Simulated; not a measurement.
# SbAs (R3m): notebook

One crystal, SbAs, is run at these levels: r2SCAN; tasks: single point, equation of state.

Program: an electronic-structure code. These are calculated values, not measurements. Logs are shortened: lines on timing, memory, paths and dates and some standing lists are left out, and cuts for length are marked.

## (1) The structure

It takes space group R3m (No. 160, trigonal). The conventional cell has a = 4.065 Å, b = 4.065 Å, c = 11.150 Å, α = 90.00°, β = 90.00°, γ = 120.00°. Sb (site symmetry 3m) has 3 As at 2.73 Å as nearest neighbours. As (site symmetry 3m) has 3 Sb at 2.73 Å as nearest neighbours.

The cell is a database's computed one.

## (2) Single point, r2SCAN, 25.00 Å³/atom (volume scaled by 0.94)

Input file input.yaml:

```yaml
crystal:
  lattice:
    - [1.9912185168, 1.1496305467, 3.640724148]
    - [-1.9912185168, 1.1496305467, 3.640724148]
    - [0.0, -2.2992610934, 3.640724148]
  atoms:
    - { symbol: Sb, position: [0.77090159, 0.77090159, 0.77090159] }
    - { symbol: As, position: [0.22910041, 0.22910041, 0.22910041] }
hamiltonian:
  xc: r2scan
  pseudopotentials: { kind: paw }
kpoints:
  mp_grid: { grid: [8, 8, 8] }
scf:
  occupations: { method: fermi_dirac, width: 0.05 }
output:
  forces: true
  stress: true
  eigenvalues: true
```

Potentials or basis: built-in PAW.

Launch:

```sh
$ dft run input.yaml --threads 2 --pin off --max-ram 5632MiB --backend cpu --events-out ev --progress --plain --runs-dir out
```

The log of the run:

```text
Warning: RAYON_NUM_THREADS=2 ignored (pool sized by the plan → 2); use --threads N
Engine: dft, aarch64-unknown-linux-gnu
Pseudopotentials: kind: paw
Pseudopotential: Sb, paw, valence charge 15, recommended cutoff 500 eV (meta_gga), Sb.paw
Pseudopotential: As, paw, valence charge 15, recommended cutoff 500 eV (meta_gga), As.paw
Functional definition: r2SCAN
  parameter k0 = 0.174
  parameter k1 = 0.065
  parameter a1 = 4.9479
  exchange = r2scan_x(k0 = k0, k1 = k1, a1 = a1)
  correlation = r2scan_c
Crystal: 2 atoms, lattice volume = 50.005 Å³
Basis set: ecut = 500 eV, 1261 PW (Γ), exchange–correlation on 128×128×128 points (64 copies of the dense FFT grid, shifted against one another)
Bands: 19, of which v1, the nominal top of the filled ones, is band 15 counted from 1 (14 counted from 0)
Symmetry: 6 space group operations
Space group: R3m (ITA 160), of the structure as read, at distance tolerance 3.7e-5 Å
k-points: 65 of 512 (time reversal used)
Non-local potential: Sb, projectors of the file, l = 0: 2, l = 1: 2, l = 2: 2, l = 3: 2
Non-local potential: As, projectors of the file, l = 0: 2, l = 1: 2, l = 2: 3, l = 3: 1
PAW form: soft (Blöchl's): semilocal exchange-correlation on the pseudo side does not see the compensation charge
PAW frozen core: Sb, regenerated for the run's functional (the file was generated under x = pbe(κ = 0.804, μ = 0.2195149727645171), c = pbe(β = 0.06672455060314922))
PAW frozen core: As, regenerated for the run's functional (the file was generated under x = pbe(κ = 0.804, μ = 0.2195149727645171), c = pbe(β = 0.06672455060314922))
PAW one-centre angular grid: Sb, 590 points (default); XC on 160 Gauss nodes
PAW one-centre angular grid: As, 590 points (default); XC on 160 Gauss nodes
Initial density: superposition of atomic densities (neutral atoms: chi_scale 0, normalization atom), corrected by the library's trained network
Initial wavefunctions: pseudopotential atomic-orbital guess
Functional: x = r2scan, c = r2scan; τ floored in thin density (d = 2e-4 eV/Å³)
SCF iter   1: F=—  HF=-11363.666198 eV  |F-HF|=—  |Δ(HF+E_count)|=         —  Δρ=4.73e-3  dr2=8.89e-3  dr2_τ=2.62e-3  ethr=1.77e-3  ⟨swp⟩=6.0  Hψ=6337  notcnv=0
preconditioner: auto → none  [insulator: Δε(μ)=0.253 eV  Ē_g=10.121 eV  σ=0.050 eV  W_gap=0.78  n_scr=14 (ndim 8)  ℏωp=16.6 eV  f_vac=0.003  D(μ)=0.23/eV (n_scr^D=0)  ε∞_Penn≈3.7]
SCF iter   2: F=—  HF=-11363.679616 eV  |F-HF|=—  |Δ(HF+E_count)|=   1.34e-2  Δρ=2.14e-3  dr2=1.17e-3  dr2_τ=4.73e-5  ethr=2.96e-5  ⟨swp⟩=2.0  Hψ=2990  notcnv=0
SCF iter   3: F=—  HF=-11363.680151 eV  |F-HF|=—  |Δ(HF+E_count)|=   5.35e-4  Δρ=9.91e-4  dr2=2.74e-4  dr2_τ=7.52e-6  ethr=3.88e-6  ⟨swp⟩=2.2  Hψ=1680  notcnv=0
SCF iter   4: F=—  HF=-11363.680325 eV  |F-HF|=—  |Δ(HF+E_count)|=   1.74e-4  Δρ=2.97e-4  dr2=7.00e-5  dr2_τ=1.43e-6  ethr=9.13e-7  ⟨swp⟩=2.0  Hψ=1562  notcnv=0
SCF iter   5: F=—  HF=-11363.680308 eV  |F-HF|=—  |Δ(HF+E_count)|=   1.70e-5  Δρ=3.97e-5  dr2=6.33e-7  dr2_τ=2.43e-8  ethr=2.33e-7  ⟨swp⟩=2.1  Hψ=1559  notcnv=0
SCF iter   6: F=-11363.680308 eV  HF=-11363.680308 eV  |F-HF|=2.83e-9  |Δ(HF+E_count)|=   2.76e-7  Δρ=1.15e-5  dr2=4.72e-8  dr2_τ=2.61e-9  ethr=3.33e-10  ⟨swp⟩=7.0  Hψ=6238  notcnv=0
SCF 1 converged in 6 iterations: F = -11363.680308 eV  dr2 = 4.72e-8
SCF converged after 6 iterations
Free energy (F): -11363.680308 eV
Harris-Foulkes:  -11363.680308 eV  (|F-HF|=2.83e-9)
Internal energy: -11363.678299 eV  (E = F + TS)
E sigma→0 (E₀):  -11363.679304 eV
Entropy (-TS):   -0.002009 eV (-1.004 meV/atom)
Fermi energy:    11.116995 eV
--- Per-component energies (eV) ---
  E_band       = -411.177221
  E_kinetic    = 310.014723
  E_local      = -3254.616268  (includes V_loc(G=0)·N_el)
  E_nonlocal   = -307.236567
  E_hartree    = 1651.266326
  E_xc         = -202.083254
  E_vxc        = -187.916264  (∫ρ·V_xc dr)
  E_paw        = -6448.865338  (= ΣΔE_a)
  E_vpaw       = -285.329197  (= ΣTr[D̂ρ^β])
  E_aug_tail   = -0.000006  (compensation charges beyond the density's cutoff)
  E_vtau       = 11.367542  (kinetic-family band-sum trace: ∫τ·v_τ [+ j·A + Jᵃ·Aᵃ] dr)
  E_ewald      = -3111.206543
  E_core_change = -0.951371  (= ΣΔE_core)
  E_smearing   = -0.002009  (= −TS)
  E_closure    = 0.000000  (closes the sum)
  Σ components = -11363.680308   (vs F -11363.680308, Δ=0.00e0)
--- Forces (eV/Å), atoms counted from 1 ---
  atom   1  Sb     0.00000000    -0.00000000    -0.34569773
  atom   2  As     0.00000000     0.00000000     0.34582815
  max |Σ_I F_I| component: 1.30e-4 eV/Å
--- Stress (GPa, compression-positive) ---
        4.629856      -0.000000       0.000000
       -0.000000       4.629856      -0.000000
        0.000000      -0.000000       3.536418
  P = ⅓ Tr σ = 4.2654 GPa (42.654 kbar)
--- Band table (eV; the first three rows and the last of 65) ---
  k-point 0: bands = ["-26.0382", "-26.0382", "-26.0194", "-26.0194", "-26.0095", "-19.5753", "-19.5753", "-19.5328", "-19.5328", "-19.5223", "-3.9533", "5.5521", "8.1668", "8.6673", "8.6673", "12.8501", "13.9052", "13.9052", "17.2658"]
  k-point 1: bands = ["-26.0381", "-26.0379", "-26.0193", "-26.0193", "-26.0094", "-19.5759", "-19.5735", "-19.5336", "-19.5334", "-19.5210", "-3.7520", "4.7268", "8.2088", "8.5627", "8.8624", "12.9694", "13.5016", "13.6025", "16.3968"]
  k-point 2: bands = ["-26.0378", "-26.0373", "-26.0192", "-26.0192", "-26.0090", "-19.5775", "-19.5694", "-19.5352", "-19.5346", "-19.5179", "-3.1594", "3.0468", "8.0932", "8.3451", "9.4154", "12.2690", "12.7054", "12.8445", "16.6806"]
  k-point 64: bands = ["-26.0380", "-26.0380", "-26.0187", "-26.0187", "-26.0092", "-19.5775", "-19.5775", "-19.5303", "-19.5303", "-19.5200", "-2.5677", "0.9479", "9.0353", "9.0353", "10.5222", "11.4720", "11.4720", "12.6799", "18.7170"]
```

Wall time 5.9 s (2 threads of Arm Neoverse V2, shared host); peak memory 0.52 GiB.

Results:

- Free energy: -11363.6803 eV
- Pressure: 4.3 GPa
- Largest force: 0.346 eV/Å
- Band gap on the k mesh: none (metal or under the smearing width)

Caveat: the PAW data sets come from PBE, with cores solved anew for the run's functional, which leaves a small shift of forces and pressure.

## (3) Single point, r2SCAN, 25.53 Å³/atom (volume scaled by 0.96)

input.yaml, as its differences from that of step 2:

```diff
@@ -2,5 +2,5 @@
   lattice:
-    - [1.9912185168, 1.1496305467, 3.640724148]
-    - [-1.9912185168, 1.1496305467, 3.640724148]
-    - [0.0, -2.2992610934, 3.640724148]
+    - [2.0052416444, 1.1577268032, 3.6663638952]
+    - [-2.0052416444, 1.1577268032, 3.6663638952]
+    - [0.0, -2.3154536064, 3.6663638952]
   atoms:
@@ -19 +19,5 @@
   eigenvalues: true
+  write_density: true
+  write_potential: true
+  elf: true
+  volumetric_format: npy
```

Potentials or basis: built-in PAW.

Launch:

```sh
$ dft run input.yaml --threads 2 --pin off --max-ram 5632MiB --backend cpu --events-out ev --progress --plain --runs-dir out
```

It took 9.1 s on 2 threads of Arm Neoverse V2, shared host; peak memory 0.54 GiB.

The run converged. Its results:

| Item | Value |
| --- | --- |
| Free energy | -11363.7031 eV |
| Pressure | 2.6 GPa |
| Largest force | 0.198 eV/Å |
| Band gap on the k mesh | none (metal or under the smearing width) |

Caveat: the PAW data sets come from PBE, with cores solved anew for the run's functional, which leaves a small shift of forces and pressure.

## (4) Single point, r2SCAN, 26.07 Å³/atom (volume scaled by 0.98)

Input file input.yaml:

```yaml
crystal:
  lattice:
    - [2.0190713342, 1.1657113783, 3.6916499625]
    - [-2.0190713342, 1.1657113783, 3.6916499625]
    - [0.0, -2.3314227566, 3.6916499625]
  atoms:
    - { symbol: Sb, position: [0.77090159, 0.77090159, 0.77090159] }
    - { symbol: As, position: [0.22910041, 0.22910041, 0.22910041] }
hamiltonian:
  xc: r2scan
  pseudopotentials: { kind: paw }
kpoints:
  mp_grid: { grid: [8, 8, 8] }
scf:
  occupations: { method: fermi_dirac, width: 0.05 }
output:
  forces: true
  stress: true
  eigenvalues: true
```

Launch:

```sh
$ dft run input.yaml --threads 2 --pin off --max-ram 5632MiB --backend cpu --events-out ev --progress --plain --runs-dir out
```

Run time: 6.8 s. Hardware: 2 threads of Arm Neoverse V2, shared host; peak memory 0.53 GiB.

It converged, with:

```
Free energy            : -11363.7156 eV
Pressure               : 1.2 GPa
Largest force          : 0.062 eV/Å
Band gap on the k mesh : none (metal or under the smearing width)
```

Caveat: the PAW data sets come from PBE, with cores solved anew for the run's functional, which leaves a small shift of forces and pressure.

## (5) Single point, r2SCAN, 26.60 Å³/atom

input.yaml, as its differences from that of step 4:

```diff
@@ -2,5 +2,5 @@
   lattice:
-    - [2.0190713342, 1.1657113783, 3.6916499625]
-    - [-2.0190713342, 1.1657113783, 3.6916499625]
-    - [0.0, -2.3314227566, 3.6916499625]
+    - [2.0327141219, 1.1735880455, 3.7165943]
+    - [-2.0327141219, 1.1735880455, 3.7165943]
+    - [0.0, -2.3471760909, 3.7165943]
   atoms:
```

Launch:

```sh
$ dft run input.yaml --threads 2 --pin off --max-ram 5632MiB --backend cpu --events-out ev --progress --plain --runs-dir out
```

It took 7.3 s on 2 threads of Arm Neoverse V2, shared host; peak memory 0.6 GiB.

The run converged. Its results:

- Free energy: -11363.7188 eV
- Pressure: -0.2 GPa
- Largest force: 0.063 eV/Å
- Band gap on the k mesh: none (metal or under the smearing width)

Caveat: the PAW data sets come from PBE, with cores solved anew for the run's functional, which leaves a small shift of forces and pressure.

## (6) Single point, r2SCAN, 27.13 Å³/atom (volume scaled by 1.02)

input.yaml, as its differences from that of step 5:

```diff
@@ -2,5 +2,5 @@
   lattice:
-    - [2.0327141219, 1.1735880455, 3.7165943]
-    - [-2.0327141219, 1.1735880455, 3.7165943]
-    - [0.0, -2.3471760909, 3.7165943]
+    - [2.0461761971, 1.1813603783, 3.7412082246]
+    - [-2.0461761971, 1.1813603783, 3.7412082246]
+    - [0.0, -2.3627207564, 3.7412082246]
   atoms:
```

Potentials or basis: built-in PAW.

Launch:

```sh
$ dft run input.yaml --threads 2 --pin off --max-ram 5632MiB --backend cpu --events-out ev --progress --plain --runs-dir out
```

Wall time 7.2 s (2 threads of Arm Neoverse V2, shared host); peak memory 0.59 GiB.

The run converged. Its results:

```
Free energy            : -11363.7137 eV
Pressure               : -1.4 GPa
Largest force          : 0.179 eV/Å
Band gap on the k mesh : none (metal or under the smearing width)
```

Caveat: the PAW data sets come from PBE, with cores solved anew for the run's functional, which leaves a small shift of forces and pressure.

## (7) Single point, r2SCAN, 27.66 Å³/atom (volume scaled by 1.04)

input.yaml, as its differences from that of step 6:

```diff
@@ -2,5 +2,5 @@
   lattice:
-    - [2.0461761971, 1.1813603783, 3.7412082246]
-    - [-2.0461761971, 1.1813603783, 3.7412082246]
-    - [0.0, -2.3627207564, 3.7412082246]
+    - [2.0594634279, 1.1890317645, 3.7655024652]
+    - [-2.0594634279, 1.1890317645, 3.7655024652]
+    - [0.0, -2.3780635289, 3.7655024652]
   atoms:
```

Launch:

```sh
$ dft run input.yaml --threads 2 --pin off --max-ram 5632MiB --backend cpu --events-out ev --progress --plain --runs-dir out
```

Wall time 7.8 s (2 threads of Arm Neoverse V2, shared host); peak memory 0.59 GiB.

It converged, with:

| Property | Result |
| --- | --- |
| Free energy | -11363.7011 eV |
| Pressure | -2.4 GPa |
| Largest force | 0.287 eV/Å |
| Band gap on the k mesh | none (metal or under the smearing width) |

Caveat: the PAW data sets come from PBE, with cores solved anew for the run's functional, which leaves a small shift of forces and pressure.

## (8) Single point, r2SCAN, 28.19 Å³/atom (volume scaled by 1.06)

input.yaml, as its differences from that of step 7:

```diff
@@ -2,5 +2,5 @@
   lattice:
-    - [2.0594634279, 1.1890317645, 3.7655024652]
-    - [-2.0594634279, 1.1890317645, 3.7655024652]
-    - [0.0, -2.3780635289, 3.7655024652]
+    - [2.072581383, 1.1966054194, 3.789487204]
+    - [-2.072581383, 1.1966054194, 3.789487204]
+    - [0.0, -2.3932108388, 3.789487204]
   atoms:
```

Launch:

```sh
$ dft run input.yaml --threads 2 --pin off --max-ram 5632MiB --backend cpu --events-out ev --progress --plain --runs-dir out
```

Wall time 7.8 s (2 threads of Arm Neoverse V2, shared host); peak memory 0.59 GiB.

The run converged. Its results:

```
Free energy            : -11363.6817 eV
Pressure               : -3.4 GPa
Largest force          : 0.388 eV/Å
Band gap on the k mesh : none (metal or under the smearing width)
```

Caveat: the PAW data sets come from PBE, with cores solved anew for the run's functional, which leaves a small shift of forces and pressure.

## (9) Equation of state, r2SCAN

Potentials or basis: built-in PAW.

This step only gathers the single runs of the series.

What came out:

```
Equilibrium volume                        : 26.53 Å³/atom
Bulk modulus at fixed shape and positions : 63 GPa
Pressure derivative of the bulk modulus   : 4.2
```

Energy against volume, from the lowest point:
```tsv
volume (Å³/atom)	energy (meV/atom)
25.003	19.26
25.535	7.86
26.067	1.61
26.599	0.00
27.131	2.56
27.663	8.89
28.194	18.59
```

Caveat: the cell was scaled at fixed shape and fractional positions, which overstates the stiffness of a crystal with free parameters, most of all of layers and chains; the PAW data sets were made with another functional, which shifts forces and pressure a little. Spin-orbit coupling is left out, which matters for the levels of Sb.
